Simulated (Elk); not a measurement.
## Band table of InTe

```xyz
2
Lattice="3.6100 0.0000 0.0000 0.0000 3.6100 0.0000 0.0000 0.0000 3.6100" Properties=species:S:1:pos:R:3 pbc="T T T"
In    0.0000    0.0000    0.0000
Te    1.8050    1.8050    1.8050
```

The cell is entry 1537671 of the Crystallography Open Database, unrelaxed.

Level of theory: DFT with PBEsol, with spin–orbit coupling, in Elk 11.2.3 (with local patches); a Γ-centred 9×9×9 k mesh, Fermi–Dirac smearing of 0.054 eV, R·Kmax = 7.5, lmax = 8, sphere radii In 2.80, Te 2.80 bohr, no spin polarisation. all-electron APW+lo with Dirac cores.

Elk adds spin–orbit coupling in a second variation, which leaves splittings of heavy p states low (gaps of thallium halides came out 0.2 eV above those of Dirac's equation). Elk's basis wasn't converged run by run.

Path points, in fractions of the reciprocal vectors: Γ (0.000, 0.000, 0.000), X (0.000, 0.500, 0.000), M (0.500, 0.500, 0.000), R (0.500, 0.500, 0.500). The distance column jumps between branches of the path. Levels in eV from the Fermi level; bands 17 to 44, counted from the lowest band of the run. The gap is zero.

```
# k(1/Å) point b17 b18 b19 b20 b21 b22 b23 b24 b25 b26 b27 b28 b29 b30 b31 b32 b33 b34 b35 b36 b37 b38 b39 b40 b41 b42 b43 b44
0.000 Γ -15.10 -15.10 -15.10 -15.10 -14.27 -14.27 -14.27 -14.27 -14.17 -14.17 -13.71 -13.71 -2.60 -2.60 -2.35 -2.35 -1.55 -1.55 -1.55 -1.55 3.74 3.74 3.74 3.74 8.08 8.08 9.21 9.21
0.145 - -15.10 -15.10 -15.10 -15.10 -14.27 -14.27 -14.27 -14.27 -14.17 -14.17 -13.64 -13.64 -3.50 -3.50 -2.08 -2.08 -1.46 -1.46 -1.13 -1.13 3.79 3.80 4.22 4.22 7.71 7.71 8.71 8.71
0.290 - -15.10 -15.10 -15.09 -15.09 -14.28 -14.28 -14.27 -14.27 -14.18 -14.18 -13.44 -13.44 -4.77 -4.77 -1.81 -1.81 -1.21 -1.21 -0.57 -0.57 3.96 3.96 5.34 5.34 6.89 6.89 7.67 7.67
0.435 - -15.11 -15.11 -15.09 -15.09 -14.28 -14.28 -14.25 -14.25 -14.19 -14.19 -13.12 -13.12 -6.03 -6.03 -1.44 -1.44 -0.82 -0.82 -0.03 -0.03 4.24 4.24 5.24 5.24 6.08 6.08 6.43 6.43
0.580 - -15.11 -15.11 -15.09 -15.09 -14.29 -14.29 -14.24 -14.24 -14.21 -14.21 -12.73 -12.73 -7.13 -7.13 -0.98 -0.98 -0.34 -0.34 0.55 0.55 4.17 4.17 4.60 4.60 4.97 4.97 5.29 5.29
0.725 - -15.11 -15.11 -15.09 -15.09 -14.29 -14.29 -14.23 -14.23 -14.21 -14.21 -12.36 -12.36 -7.94 -7.94 -0.56 -0.56 0.13 0.13 1.23 1.23 3.13 3.13 4.10 4.10 4.41 4.41 4.99 4.99
0.870 X -15.11 -15.11 -15.09 -15.09 -14.29 -14.29 -14.23 -14.23 -14.21 -14.21 -12.20 -12.20 -8.26 -8.26 -0.37 -0.37 0.34 0.34 1.80 1.80 2.44 2.44 3.75 3.75 4.06 4.06 5.18 5.18
1.015 - -15.11 -15.11 -15.09 -15.09 -14.30 -14.30 -14.23 -14.23 -14.21 -14.21 -12.11 -12.11 -8.18 -8.18 -0.98 -0.98 0.09 0.09 1.54 1.54 2.50 2.50 3.96 3.96 4.39 4.39 5.61 5.61
1.160 - -15.11 -15.11 -15.10 -15.10 -14.31 -14.31 -14.25 -14.25 -14.21 -14.21 -11.87 -11.87 -7.93 -7.93 -2.29 -2.29 -0.07 -0.07 0.29 0.29 3.28 3.28 4.25 4.25 4.80 4.80 6.79 6.79
1.305 - -15.12 -15.12 -15.10 -15.10 -14.33 -14.33 -14.25 -14.25 -14.19 -14.19 -11.51 -11.51 -7.53 -7.53 -3.60 -3.60 -1.40 -1.40 0.28 0.28 3.91 3.91 4.69 4.69 5.12 5.12 8.10 8.10
1.450 - -15.15 -15.15 -15.09 -15.09 -14.34 -14.34 -14.26 -14.26 -14.18 -14.18 -11.10 -11.10 -6.97 -6.97 -4.71 -4.71 -2.74 -2.74 0.42 0.42 4.54 4.54 5.21 5.21 5.46 5.46 8.21 8.21
1.595 - -15.16 -15.16 -15.09 -15.09 -14.36 -14.36 -14.25 -14.25 -14.16 -14.16 -10.74 -10.74 -6.30 -6.30 -5.49 -5.49 -3.91 -3.91 0.53 0.53 5.21 5.21 5.53 5.53 5.99 5.99 7.46 7.46
1.740 M -15.16 -15.16 -15.09 -15.09 -14.36 -14.36 -14.25 -14.25 -14.15 -14.15 -10.59 -10.59 -5.90 -5.90 -5.68 -5.68 -4.57 -4.57 0.57 0.57 5.60 5.60 5.64 5.64 6.36 6.36 6.95 6.95
1.885 - -15.16 -15.16 -15.09 -15.09 -14.36 -14.36 -14.25 -14.25 -14.16 -14.16 -10.75 -10.75 -6.13 -6.13 -5.69 -5.69 -3.88 -3.88 0.52 0.52 5.10 5.10 5.65 5.65 6.05 6.05 7.41 7.41
2.030 - -15.15 -15.15 -15.09 -15.09 -14.34 -14.34 -14.26 -14.26 -14.18 -14.18 -11.17 -11.17 -6.38 -6.38 -5.44 -5.44 -2.54 -2.54 0.36 0.36 4.24 4.24 5.47 5.47 6.02 6.02 7.97 7.97
2.175 - -15.13 -15.13 -15.09 -15.09 -14.32 -14.32 -14.26 -14.26 -14.19 -14.19 -11.74 -11.74 -6.32 -6.32 -5.03 -5.03 -0.96 -0.96 0.06 0.06 3.40 3.40 5.40 5.40 6.33 6.33 8.19 8.19
2.320 - -15.11 -15.11 -15.10 -15.10 -14.30 -14.30 -14.26 -14.26 -14.21 -14.21 -12.33 -12.33 -6.00 -6.00 -4.47 -4.47 -0.44 -0.44 0.78 0.78 2.70 2.70 5.69 5.69 6.70 6.70 7.52 7.52
2.464 - -15.10 -15.10 -15.10 -15.10 -14.28 -14.28 -14.27 -14.27 -14.21 -14.21 -12.86 -12.86 -5.47 -5.47 -3.80 -3.80 -0.90 -0.90 1.35 1.35 3.20 3.20 6.23 6.23 6.25 6.25 6.76 6.76
2.609 - -15.10 -15.10 -15.10 -15.10 -14.27 -14.27 -14.27 -14.27 -14.19 -14.19 -13.27 -13.27 -4.75 -4.75 -3.09 -3.09 -1.30 -1.30 0.59 0.59 4.56 4.56 5.55 5.55 5.69 5.69 7.14 7.14
2.754 - -15.10 -15.10 -15.10 -15.10 -14.27 -14.27 -14.27 -14.27 -14.18 -14.18 -13.56 -13.56 -3.87 -3.87 -2.45 -2.45 -1.57 -1.57 -0.41 -0.41 4.12 4.12 4.54 4.54 7.04 7.04 8.07 8.07
2.899 - -15.10 -15.10 -15.10 -15.10 -14.27 -14.27 -14.27 -14.27 -14.17 -14.17 -13.70 -13.70 -2.93 -2.93 -2.23 -2.23 -1.57 -1.57 -1.35 -1.35 3.78 3.78 3.84 3.84 7.98 7.98 9.03 9.03
2.971 Γ -15.10 -15.10 -15.10 -15.10 -14.27 -14.27 -14.27 -14.27 -14.17 -14.17 -13.71 -13.71 -2.60 -2.60 -2.35 -2.35 -1.55 -1.55 -1.55 -1.55 3.74 3.74 3.74 3.74 8.08 8.08 9.21 9.21
3.043 - -15.10 -15.10 -15.10 -15.10 -14.27 -14.27 -14.27 -14.27 -14.17 -14.17 -13.70 -13.70 -2.92 -2.92 -2.24 -2.24 -1.59 -1.59 -1.34 -1.34 3.80 3.80 3.81 3.81 7.98 7.98 9.03 9.03
3.187 - -15.10 -15.10 -15.10 -15.10 -14.27 -14.27 -14.27 -14.27 -14.18 -14.18 -13.56 -13.56 -3.79 -3.79 -2.40 -2.40 -1.87 -1.87 -0.23 -0.23 4.30 4.30 4.35 4.35 7.06 7.06 8.16 8.16
3.330 - -15.10 -15.10 -15.10 -15.10 -14.28 -14.28 -14.26 -14.26 -14.20 -14.20 -13.28 -13.28 -4.53 -4.53 -2.78 -2.78 -2.31 -2.31 1.09 1.09 5.09 5.09 5.25 5.25 5.63 5.63 7.08 7.08
3.474 - -15.10 -15.10 -15.09 -15.09 -14.28 -14.28 -14.25 -14.25 -14.23 -14.23 -12.86 -12.86 -5.11 -5.11 -3.19 -3.19 -2.75 -2.75 2.07 2.07 4.53 4.53 5.33 5.33 5.66 5.66 6.74 6.74
3.617 - -15.11 -15.11 -15.09 -15.09 -14.29 -14.29 -14.25 -14.25 -14.24 -14.24 -12.32 -12.32 -5.51 -5.51 -3.54 -3.54 -3.13 -3.13 1.52 1.52 4.08 4.08 4.42 4.42 5.19 5.19 7.99 7.99
3.761 - -15.12 -15.12 -15.09 -15.09 -14.31 -14.31 -14.25 -14.25 -14.22 -14.22 -11.72 -11.72 -5.72 -5.72 -3.80 -3.80 -3.40 -3.40 0.35 0.35 2.81 2.81 3.11 3.11 6.10 6.10 9.53 9.53
3.904 - -15.12 -15.12 -15.10 -15.10 -14.33 -14.33 -14.24 -14.24 -14.21 -14.21 -11.12 -11.12 -5.69 -5.69 -3.94 -3.94 -3.55 -3.55 -0.73 -0.73 1.64 1.64 1.92 1.92 5.37 5.37 10.80 10.80
4.048 - -15.12 -15.12 -15.10 -15.10 -14.35 -14.35 -14.21 -14.21 -14.19 -14.19 -10.61 -10.61 -5.36 -5.36 -3.95 -3.95 -3.56 -3.56 -1.58 -1.58 0.60 0.60 0.87 0.87 3.60 3.60 12.58 12.58
4.191 - -15.12 -15.12 -15.10 -15.10 -14.36 -14.36 -14.19 -14.19 -14.18 -14.18 -10.27 -10.27 -4.73 -4.73 -3.84 -3.84 -3.46 -3.46 -2.17 -2.17 -0.25 -0.25 0.00 0.00 1.74 1.74 14.58 14.58
4.335 - -15.11 -15.11 -15.11 -15.11 -14.37 -14.37 -14.17 -14.17 -14.17 -14.17 -10.09 -10.09 -4.04 -4.04 -3.55 -3.55 -3.31 -3.31 -2.40 -2.40 -0.85 -0.85 -0.62 -0.62 0.06 0.06 16.37 16.37
4.479 R -15.11 -15.11 -15.11 -15.11 -14.37 -14.37 -14.16 -14.16 -14.16 -14.16 -10.04 -10.04 -3.86 -3.86 -3.23 -3.23 -3.23 -3.23 -2.19 -2.19 -1.17 -1.17 -0.85 -0.85 -0.85 -0.85 17.34 17.34
4.623 - -15.11 -15.11 -15.11 -15.11 -14.37 -14.37 -14.17 -14.17 -14.17 -14.17 -10.09 -10.09 -4.05 -4.05 -3.58 -3.58 -3.25 -3.25 -2.46 -2.46 -0.90 -0.90 -0.45 -0.45 -0.01 -0.01 16.26 16.26
4.768 - -15.12 -15.12 -15.10 -15.10 -14.37 -14.37 -14.19 -14.19 -14.18 -14.18 -10.25 -10.25 -4.83 -4.83 -3.94 -3.94 -3.13 -3.13 -2.37 -2.37 -0.59 -0.59 0.64 0.64 1.55 1.55 14.28 14.28
4.913 - -15.12 -15.12 -15.10 -15.10 -14.36 -14.36 -14.21 -14.21 -14.19 -14.19 -10.53 -10.53 -5.77 -5.77 -3.96 -3.96 -2.82 -2.82 -2.03 -2.03 -0.13 -0.13 2.02 2.02 3.33 3.33 12.23 12.23
5.058 - -15.13 -15.13 -15.10 -15.10 -14.34 -14.34 -14.23 -14.23 -14.20 -14.20 -10.91 -10.91 -6.59 -6.59 -3.65 -3.65 -2.36 -2.36 -1.50 -1.50 0.49 0.49 3.46 3.46 5.19 5.19 10.40 10.40
5.202 - -15.12 -15.12 -15.10 -15.10 -14.33 -14.33 -14.24 -14.24 -14.21 -14.21 -11.32 -11.32 -7.26 -7.26 -3.06 -3.06 -1.78 -1.78 -0.80 -0.80 1.26 1.26 4.51 4.51 6.79 6.79 8.82 8.82
5.347 - -15.11 -15.11 -15.10 -15.10 -14.32 -14.32 -14.23 -14.23 -14.23 -14.23 -11.71 -11.71 -7.75 -7.75 -2.24 -2.24 -1.12 -1.12 0.07 0.07 2.13 2.13 4.33 4.33 6.80 6.80 7.29 7.29
5.492 - -15.11 -15.11 -15.09 -15.09 -14.30 -14.30 -14.23 -14.23 -14.22 -14.22 -12.01 -12.01 -8.08 -8.08 -1.29 -1.29 -0.44 -0.44 1.10 1.10 3.01 3.01 3.26 3.26 5.51 5.51 6.04 6.04
5.637 - -15.11 -15.11 -15.09 -15.09 -14.29 -14.29 -14.23 -14.23 -14.21 -14.21 -12.17 -12.17 -8.24 -8.24 -0.50 -0.50 0.18 0.18 1.98 1.98 2.24 2.24 3.74 3.74 4.25 4.25 5.29 5.29
5.709 X -15.11 -15.11 -15.09 -15.09 -14.29 -14.29 -14.23 -14.23 -14.21 -14.21 -12.20 -12.20 -8.26 -8.26 -0.37 -0.37 0.34 0.34 1.80 1.80 2.44 2.44 3.75 3.75 4.06 4.06 5.18 5.18
6.940 R -15.11 -15.11 -15.11 -15.11 -14.37 -14.37 -14.16 -14.16 -14.16 -14.16 -10.04 -10.04 -3.86 -3.86 -3.23 -3.23 -3.23 -3.23 -2.19 -2.19 -1.17 -1.17 -0.85 -0.85 -0.85 -0.85 17.34 17.34
7.074 - -15.11 -15.11 -15.11 -15.11 -14.37 -14.37 -14.17 -14.17 -14.16 -14.16 -10.08 -10.08 -4.02 -4.02 -3.56 -3.56 -3.16 -3.16 -2.62 -2.62 -0.68 -0.68 -0.47 -0.47 -0.30 -0.30 16.11 16.11
7.208 - -15.12 -15.12 -15.11 -15.11 -14.37 -14.37 -14.19 -14.19 -14.17 -14.17 -10.19 -10.19 -4.47 -4.47 -4.15 -4.15 -3.25 -3.25 -2.74 -2.74 0.31 0.31 0.43 0.43 0.77 0.77 13.86 13.86
7.342 - -15.13 -15.13 -15.10 -15.10 -14.36 -14.36 -14.21 -14.21 -14.17 -14.17 -10.32 -10.32 -4.99 -4.99 -4.72 -4.72 -3.77 -3.77 -2.01 -2.01 1.50 1.50 1.57 1.57 2.05 2.05 11.68 11.68
7.475 - -15.14 -15.14 -15.10 -15.10 -14.36 -14.36 -14.23 -14.23 -14.17 -14.17 -10.44 -10.44 -5.42 -5.42 -5.18 -5.18 -4.17 -4.17 -1.11 -1.11 2.82 2.82 2.86 2.86 3.47 3.47 9.71 9.71
7.609 - -15.16 -15.16 -15.09 -15.09 -14.36 -14.36 -14.24 -14.24 -14.16 -14.16 -10.53 -10.53 -5.72 -5.72 -5.50 -5.50 -4.43 -4.43 -0.18 -0.18 4.19 4.19 4.23 4.23 4.92 4.92 8.09 8.09
7.743 - -15.16 -15.16 -15.09 -15.09 -14.36 -14.36 -14.25 -14.25 -14.15 -14.15 -10.58 -10.58 -5.88 -5.88 -5.66 -5.66 -4.56 -4.56 0.47 0.47 5.38 5.38 5.41 5.41 6.14 6.14 7.09 7.09
7.810 M -15.16 -15.16 -15.09 -15.09 -14.36 -14.36 -14.25 -14.25 -14.15 -14.15 -10.59 -10.59 -5.90 -5.90 -5.68 -5.68 -4.57 -4.57 0.57 0.57 5.60 5.60 5.64 5.64 6.36 6.36 6.95 6.95
```

Run time: the Elk run behind this (2 atoms in its input) took 1.7 min (wall time) on one thread of Arm Neoverse N1. Command: `OMP_NUM_THREADS=1 elk`. The host was shared with other jobs.
